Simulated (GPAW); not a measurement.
SrNbO3:

```xyz
5
Lattice="4.0697 0.0000 0.0000 0.0000 4.0697 0.0000 0.0000 0.0000 4.0697" Properties=species:S:1:pos:R:3 pbc="T T T"
Nb    0.0000    0.0000    0.0000
Sr    2.0348    2.0348    2.0348
O     2.0348    0.0000    0.0000
O     0.0000    0.0000    2.0348
O     0.0000    2.0348    0.0000
```

The cell comes from a database or a generator and needn't be the stable form of this composition.

- Program: GPAW 26.7.0
- Task: relaxation of cell and atoms
- Functional: PBEsol
- Dispersion: D3(BJ)+ATM
- Potentials or basis: PAW data sets generated in the run's folder for this functional
- Cutoff: 800 eV
- Basis: pw
- k mesh: 6 × 6 × 6
- Occupations: fermi-dirac, width 0.05 eV
- Spin: no spin polarisation

At the start: pressure -10.1 GPa; volume 13.48 Å³/atom.

Q: Where does the relaxation end?

A: Over 4 steps the energy falls by 25.2 meV/atom and the volume is 12.71 Å³/atom (-5.7 %); space group Pm-3m (No. 221, to 0.05 Å).

Step by step:
```
step  energy change (eV)  largest force (eV/Å)  pressure (GPa)  volume (Å³)
   1              0.0000                0.0000          -10.13        67.40
   2             -0.0290                0.0000           -9.01        66.91
   3             -0.1252                0.0000            0.75        63.31
   4             -0.1260                0.0000           -0.05        63.56
```

Final structure:
```cif
data_structure
_symmetry_space_group_name_H-M 'P 1'
_symmetry_Int_Tables_number 1
_cell_length_a 3.9909
_cell_length_b 3.9909
_cell_length_c 3.9909
_cell_angle_alpha 90.000
_cell_angle_beta 90.000
_cell_angle_gamma 90.000
_cell_volume 63.56
loop_
_atom_site_label
_atom_site_type_symbol
_atom_site_fract_x
_atom_site_fract_y
_atom_site_fract_z
_atom_site_occupancy
Nb1 Nb 0.00000 0.00000 0.00000 1
Sr1 Sr 0.50000 0.50000 0.50000 1
O1 O 0.50000 0.00000 0.00000 1
O2 O 0.00000 0.00000 0.50000 1
O3 O 0.00000 0.50000 0.00000 1
```

Caveat: the real-space grid changes only in steps as the cell moves; an odd number of electrons without spin polarisation forces a metal; a magnetic or distorted state may lie lower; pairwise dispersion overbinds metals, which lowers pressure and volume.

Cost: the GPAW run behind this (5 atoms in its input) took 4.1 min on one thread of AMD EPYC 7R43 (Zen 3). The host was shared with other jobs.
